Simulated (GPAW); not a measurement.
# SnS (Fm-3m) in GPAW: settings compared

The runs below take SnS through single point, with PBE, LDA.

Everything below comes from runs of GPAW 26.7.0. Logs are shortened: lines on timing, memory, paths and dates and some standing lists are left out, and cuts for length are marked. The log counts tension as positive stress, the text compression.

**1. Starting point**

It takes space group Fm-3m (No. 225, cubic). The conventional cell has a = 5.800 Å, b = 5.800 Å, c = 5.800 Å, α = 90.00°, β = 90.00°, γ = 90.00°. Around Sn (site symmetry m-3m) lie 6 S at 2.90 Å. S (site symmetry m-3m) is surrounded by 6 Sn at 2.90 Å.

Measurements of this composition are mostly on another form, of space group No. 62.

**2. Single point, PBE**

run.py reads:

```python
from ase.dft.bandgap import bandgap
from ase.io import read, write
from ase.units import GPa
from gpaw import GPAW, PW

atoms = read('SnS.xyz')

calc = GPAW(mode=PW(450),
            xc='PBE',
            kpts={'size': (7, 7, 7), 'gamma': True},
            occupations={'name': 'fermi-dirac', 'width': 0.05},
            nbands=19,
            maxiter=120,
            txt='gpaw.txt')
atoms.calc = calc
energy = atoms.get_potential_energy()
forces = atoms.get_forces()
stress = atoms.get_stress()
calc.write('gs.gpw')
write('result.traj', atoms)
print(f'Energy: {energy:.6f} eV')
print('Forces (eV/A):')
print(forces.round(4))
print('Stress (GPa):', (stress / GPa).round(3))
print('Fermi level:', round(calc.get_fermi_level(), 4), 'eV')
print(f'Gap: {bandgap(calc)[0]:.4f} eV, direct: {bandgap(calc, direct=True)[0]:.4f} eV')
```

SnS.xyz reads:

```xyz
2
Lattice="0.0000000000 2.9000000000 2.9000000000 2.9000000000 0.0000000000 2.9000000000 2.9000000000 2.9000000000 0.0000000000" Properties=species:S:1:pos:R:3 pbc="T T T"
Sn     2.9000000000      2.9000000000      2.9000000000
S      0.0000000000      0.0000000000      0.0000000000
```

Potentials or basis: GPAW PAW data sets (gpaw-data 1.2.1), pw.

Started as:

```sh
$ OMP_NUM_THREADS=1 python run.py
```

gpaw.txt:

```text
__  _  _
 | _ |_)|_||  |
 |__||  | ||/\| - 26.7.0

Input parameters:
  mode=PW(ecut=450.00000000000006),
  kpts=MonkhorstPack(size=(7, 7, 7), gamma=True),
  maxiter=120,
  nbands=19,
  occupations=Occupations(name='fermi-dirac', width=0.05),
  xc=XC(name='PBE')

Diagonalizing LCAO Hamiltonian
Converting LCAO to pw mode

                Sn

       S

Atoms  # Å, Bohr magnetons
|   | symbol |        x |        y |        z |    initial magnetic moments |
|---|--------|----------|----------|----------|-----------------------------|
| 0 |     Sn | 2.900000 | 2.900000 | 2.900000 | ( 0.0000,  0.0000,  0.0000) |
| 1 |      S | 0.000000 | 0.000000 | 0.000000 | ( 0.0000,  0.0000,  0.0000) |

Unit cell  # Å
| periodic |        x |        y |        z |  lengths |    angles |
|----------|----------|----------|----------|----------|-----------|
|      yes | 0.000000 | 2.900000 | 2.900000 | 4.101219 | 60.000000 |
|      yes | 2.900000 | 0.000000 | 2.900000 | 4.101219 | 60.000000 |
|      yes | 2.900000 | 2.900000 | 0.000000 | 4.101219 | 60.000000 |

Number of symmetries: 48
Symmetry operations  # r_c * U_cc + t_c -> r_c
|    | kind |            matrix            |
|----|------|------------------------------|
|  0 |  σ   |  1, 0, 0,  1, 0,-1,  1,-1, 0 |
|  1 |  C2  |  1, 0, 0,  1,-1, 0,  1, 0,-1 |
|  2 |  E   |  1, 0, 0,  0, 1, 0,  0, 0, 1 |
|  3 |  σ   |  1, 0, 0,  0, 0, 1,  0, 1, 0 |
|  4 |  C4  |  1, 0,-1,  1, 0, 0,  1,-1, 0 |
|  5 |  S6  |  1, 0,-1,  1,-1, 0,  1, 0, 0 |
|  6 |  σ   |  1, 0,-1,  0, 1,-1,  0, 0,-1 |
|  7 |  C3  |  1, 0,-1,  0, 0,-1,  0, 1,-1 |
|  8 |  S6  |  1,-1, 0,  1, 0, 0,  1, 0,-1 |
|  9 |  C4  |  1,-1, 0,  1, 0,-1,  1, 0, 0 |
| 10 |  C3  |  1,-1, 0,  0,-1, 1,  0,-1, 0 |
| 11 |  σ   |  1,-1, 0,  0,-1, 0,  0,-1, 1 |
| 12 |  σ   |  0, 1, 0,  1, 0, 0,  0, 0, 1 |
| 13 |  C4  |  0, 1, 0,  0, 1,-1, -1, 1, 0 |
| 14 |  C3  |  0, 1, 0,  0, 0, 1,  1, 0, 0 |
| 15 |  S6  |  0, 1, 0, -1, 1, 0,  0, 1,-1 |
| 16 |  C2  |  0, 1,-1,  1, 0,-1,  0, 0,-1 |
| 17 |  σ   |  0, 1,-1,  0, 1, 0, -1, 1, 0 |
| 18 |  S4  |  0, 1,-1,  0, 0,-1,  1, 0,-1 |
| 19 |  C4  |  0, 1,-1, -1, 1, 0,  0, 1, 0 |
| 20 |  C3  |  0, 0, 1,  1, 0, 0,  0, 1, 0 |
| 21 |  σ   |  0, 0, 1,  0, 1, 0,  1, 0, 0 |
| 22 |  S6  |  0, 0, 1,  0,-1, 1, -1, 0, 1 |
| 23 |  C4  |  0, 0, 1, -1, 0, 1,  0,-1, 1 |
| 24 |  S4  |  0, 0,-1,  1, 0,-1,  0, 1,-1 |
| 25 |  C3  |  0, 0,-1,  0, 1,-1,  1, 0,-1 |
| 26 |  C2  |  0, 0,-1,  0,-1, 0, -1, 0, 0 |
| 27 |  S6  |  0, 0,-1, -1, 0, 0,  0,-1, 0 |
| 28 |  S4  |  0,-1, 1,  1,-1, 0,  0,-1, 0 |
| 29 |  C4  |  0,-1, 1,  0, 0, 1, -1, 0, 1 |
| 30 |  C2  |  0,-1, 1,  0,-1, 0,  1,-1, 0 |
| 31 |  σ   |  0,-1, 1, -1, 0, 1,  0, 0, 1 |
| 32 |  C3  |  0,-1, 0,  1,-1, 0,  0,-1, 1 |
| 33 |  S6  |  0,-1, 0,  0, 0,-1, -1, 0, 0 |
| 34 |  S4  |  0,-1, 0,  0,-1, 1,  1,-1, 0 |
| 35 |  C2  |  0,-1, 0, -1, 0, 0,  0, 0,-1 |
| 36 |  C2  | -1, 1, 0,  0, 1, 0,  0, 1,-1 |
| 37 |  S6  | -1, 1, 0,  0, 1,-1,  0, 1, 0 |
| 38 |  S4  | -1, 1, 0, -1, 0, 1, -1, 0, 0 |
| 39 |  C3  | -1, 1, 0, -1, 0, 0, -1, 0, 1 |
| 40 |  S6  | -1, 0, 1,  0, 0, 1,  0,-1, 1 |
| 41 |  C2  | -1, 0, 1,  0,-1, 1,  0, 0, 1 |
| 42 |  C3  | -1, 0, 1, -1, 1, 0, -1, 0, 0 |
| 43 |  S4  | -1, 0, 1, -1, 0, 0, -1, 1, 0 |
| 44 |  C2  | -1, 0, 0,  0, 0,-1,  0,-1, 0 |
| 45 |  i   | -1, 0, 0,  0,-1, 0,  0, 0,-1 |
| 46 |  σ   | -1, 0, 0, -1, 1, 0, -1, 0, 1 |
| 47 |  C2  | -1, 0, 0, -1, 0, 1, -1, 1, 0 |

BZ-sampling:
  Number of BZ points: 343
  Number of IBZ points: 20

  Monkhorst-Pack size: [7, 7, 7]
  Monkhorst-Pack shift: [0, 0, 0]

K-points  # in reciprocal-cell coordinates
|     |                                coordinates |     weight |
|-----|--------------------------------------------|------------|
|   0 | (  0.00000000,   0.00000000,   0.00000000) | 0.00291545 |
|   1 | (  0.14285714,   0.14285714,   0.00000000) | 0.01749271 |
|   2 | (  0.14285714,   0.14285714,   0.14285714) | 0.02332362 |
|   3 | (  0.28571429,   0.14285714,   0.14285714) | 0.03498542 |
|   4 | (  0.28571429,   0.28571429,   0.00000000) | 0.01749271 |
|   5 | (  0.28571429,   0.28571429,   0.14285714) | 0.06997085 |
|   6 | (  0.28571429,   0.28571429,   0.28571429) | 0.02332362 |
|   7 | (  0.42857143,  -0.28571429,  -0.28571429) | 0.03498542 |
|   8 | (  0.42857143,   0.28571429,  -0.42857143) | 0.13994169 |
|   9 | (  0.42857143,   0.28571429,  -0.28571429) | 0.06997085 |
| ... |                                            |            |
|  19 | (  0.42857143,   0.42857143,   0.42857143) | 0.02332362 |

Plane wave coefficients: 1067
Cutoff: 450.00000000000006 eV

Spin-components: 1 (collinear spins)
Bands:           19
Projectors:      11
Spin-degeneracy: 2
Datatype:        complex128

Parallelization:
  kpt:    1
  domain: 1
  band:   1

Density:
  Valence electrons: 20.0
  Components: 1
  Grid points: [21 21 21]
  Charge: 0.0  # |e|

Potential:
  Grid points: [21 21 21]

species:
  Sn:
    name:    Tin
    Z:       50.0
    valence: 14
    core:    36
    charge:  0.0  # [|e|]
    compensation charges:
      type: gauss
      rc: 0.38  # [Å]
      lmax: 2
    cutoffs:
      filter: 2.23  # [Å]
      core: 2.35  # [Å]
    projectors
    | kind |    occ | energy [eV] | rcut [Å] |
    |------|--------|-------------|----------|
    |   5s |  2.000 |     -10.538 |    1.201 |
    |   5p |  2.000 |      -3.696 |    1.270 |
    |   4d | 10.000 |     -25.845 |    1.185 |
    |    s |        |      16.674 |    1.201 |
    |    p |        |      23.515 |    1.270 |
    |    d |        |       1.367 |    1.185 |

    Using partial waves for Sn as LCAO basis

  S:
    name:    Sulfur
    Z:       16.0
    valence: 6
    core:    10
    charge:  0.0  # [|e|]
    compensation charges:
      type: gauss
      rc: 0.24  # [Å]
      lmax: 2
    cutoffs:
      filter: 1.77  # [Å]
      core: 1.66  # [Å]
    projectors
    | kind |    occ | energy [eV] | rcut [Å] |
    |------|--------|-------------|----------|
    |   3s |  2.000 |     -17.254 |    0.974 |
    |   3p |  4.000 |      -7.008 |    0.979 |
    |    s |        |       9.957 |    0.974 |
    |    p |        |      20.203 |    0.979 |
    |    d |        |       0.000 |    0.900 |

    Using partial waves for S as LCAO basis

Reference energy: -178868.313205  # eV

eigensolver:
  PPCG
  Converge bands: occupied
  niter=2

density mixing:
  MSR1-Mixer
  Pratt-step length: 0.05
  Maximum mixing coefficient: 0.75
  Old densities: 10
  SVD Regularization: 0.005
  Good broyden scale: 1.0
  Trust region scale: 1.0
  Backstep threshold: 4.0
  History deletion threshold: 6.0
  Fourier metric: weight=20.0, sigma=0.015

occupation numbers:
  Fermi-Dirac:
    width: 0.0500  # eV

poisson solver:
  ecut: 3600.0000000000005  # eV

xc functional:
  name: PBE with 2 nearest neighbor stencil

convergence criteria:
- Maximum [total energy] change in last 3 cyles: 0.0005 eV / valence electron
- Maximum integral of absolute [dens]ity change: 0.0001 electrons / valence electron
- Maximum integral of absolute [eigenst]ate change: 4e-08 eV^2 / valence electron
maximum number of iterations: 120

SCF iterations
|iter     | |      energy | eigst |  dens |
|---------|-|-------------|-------|-------|
|iter:   1| |   -9.210288 | -0.17 |       |
|iter:   2| |   -9.139743 | -2.23 | -1.23 |
|iter:   3| |   -8.922430 | -2.04 | -1.28 |
|iter:   4| |   -8.924453 | -4.07 | -1.88 |
|iter:   5| |   -8.925352c| -4.57 | -2.24 |
|iter:   6| |   -8.925369c| -6.06 | -3.24 |
|iter:   7| |   -8.925372c| -7.08 | -3.70 |
|iter:   8| |   -8.925372c| -7.47c| -4.66c|

Converged in 8 steps
Energy contributions relative to reference atoms: (reference = -178868.313205)

Energy contributions:
  Kinetic:          12.386467
  Coulomb:         -12.807376
  Zero:              0.080002
  External:          0.000000
  Xc:               -8.584458
  Entropy:          -0.000013
  Spinorbit:         0.000000
  ----------------------------
  Free energy:      -8.925379
  Extrapolated:     -8.925372

dipole moment: (-18.639088, -18.639088, -18.639088)  # |e|*Ang

Fermi level: 6.671
Eigenvalues  # (at kpt = [0.000, 0.000, 0.000])
| band index |      eig [eV] | occ [0-2] |
|------------|---------------|-----------|
|          0 |       -15.263 |     2.000 |
|        ... |               |           |
|          2 |       -15.263 |     2.000 |
|          3 |       -15.259 |     2.000 |
|          4 |       -15.259 |     2.000 |
|          5 |        -7.653 |     2.000 |
|          6 |         1.554 |     2.000 |
|          7 |         3.761 |     2.000 |
|          8 |         3.761 |     2.000 |
|          9 |         3.761 |     2.000 |
|         10 |        11.175 |     0.000 |
|         11 |        11.175 |     0.000 |
|         12 |        11.175 |     0.000 |
|         13 |        12.295 |     0.000 |
|         14 |        12.295 |     0.000 |
|         15 |        12.295 |     0.000 |
|         16 |        14.487 |     0.000 |
|         17 |        14.487 |     0.000 |
|         18 |        15.087 |     0.000 |

Gap: 0.941 eV
Transition (v -> c):
  (s=0, k=19, n=9, [0.43, 0.43, 0.43]) -> (s=0, k=12, n=10, [0.43, 0.29, 0.29])
Direct/indirect transitions are different
Direct gap: 0.954 eV
Transition at: (s=0, k=12, n=9, [0.43, 0.29, 0.29])

Forces  # eV/Ang
|        x |       y |        z |
|----------|---------|----------|
|  0.00000 | 0.00000 |  0.00000 |  # Sn   0
| -0.00000 | 0.00000 | -0.00000 |  # S    1

Stress tensor  # eV/Ang^3
|         x |         y |         z |
|-----------|-----------|-----------|
| -0.000965 | -0.000000 |  0.000000 |
| -0.000000 | -0.000965 |  0.000000 |
|  0.000000 |  0.000000 | -0.000965 |

# Writing to gs.gpw (mode='')
```

It took 8.2 s on 1 thread of AMD EPYC 7B13 (Zen 3), shared host; peak memory 0.14 GiB.

What came out:

| Property | Result |
| --- | --- |
| Free energy | -8.9254 eV |
| Pressure | 0.2 GPa |

Levels at points of the mesh, in eV from the Fermi level:
```tsv
k point	band 8	band 9	band 10	band 11	band 12	band 13
(0.00, 0.00, 0.00)	-2.91	-2.91	-2.91	4.50	4.50	4.50
```

Caveat: the cutoff is short for stress and forces, so pressures can be off by a GPa or more; this odd mesh misses L, where the gap lies, so gap, dielectric constants and Born charges aren't listed.

**3. Single point, LDA**

run.py: that of step 2 with these lines changed.

```diff
@@ -5,6 +5,6 @@
 
-atoms = read('SnS.xyz')
+atoms = read('SnS.cif')
 
 calc = GPAW(mode=PW(450),
-            xc='PBE',
+            xc='LDA',
             kpts={'size': (7, 7, 7), 'gamma': True},
```

SnS.cif reads:

```cif
data_SnS
_cell_length_a 4.10121933
_cell_length_b 4.10121933
_cell_length_c 4.10121933
_cell_angle_alpha 60.00000000
_cell_angle_beta 60.00000000
_cell_angle_gamma 60.00000000
_space_group_name_H-M_alt 'P1'
_space_group_name_Hall 'P 1'
_space_group_IT_number 1
loop_
_space_group_symop_operation_xyz
'x,y,z'
loop_
_atom_site_label
_atom_site_type_symbol
_atom_site_symmetry_multiplicity
_atom_site_Wyckoff_symbol
_atom_site_fract_x
_atom_site_fract_y
_atom_site_fract_z
_atom_site_occupancy
Sn1 Sn 1 a 0.5000000000 0.5000000000 0.5000000000 1
S1 S 1 a 0.0000000000 0.0000000000 0.0000000000 1
```

Potentials or basis: the program's PAW data sets (release 1.2.1) made for this functional, pw.

Started as:

```sh
$ OMP_NUM_THREADS=1 python run.py
```

Run time: 6.4 s. Hardware: 1 thread of INTEL XEON PLATINUM 8581C at 2.30GHz (Emerald Rapids), shared host; peak memory 0.14 GiB.

Results (log left out):

```yaml
Free_energy: -10.2068 eV
Pressure: -4.6 GPa
```

Levels at points of the mesh, in eV from the Fermi level:
| k point | band 6 | band 7 | band 8 | band 9 | band 10 | band 11 | band 12 | band 13 | band 14 | band 15 |
| --- | --- | --- | --- | --- | --- | --- | --- | --- | --- | --- |
| (0.00, 0.00, 0.00) | -14.20 | -5.16 | -2.79 | -2.79 | -2.79 | 4.45 | 4.45 | 4.45 | 5.67 | 5.67 |

Caveat: the cutoff is short for stress and forces, so pressures can be off by a GPa or more; this odd mesh misses L, where the gap lies, so gap, dielectric constants and Born charges aren't listed.
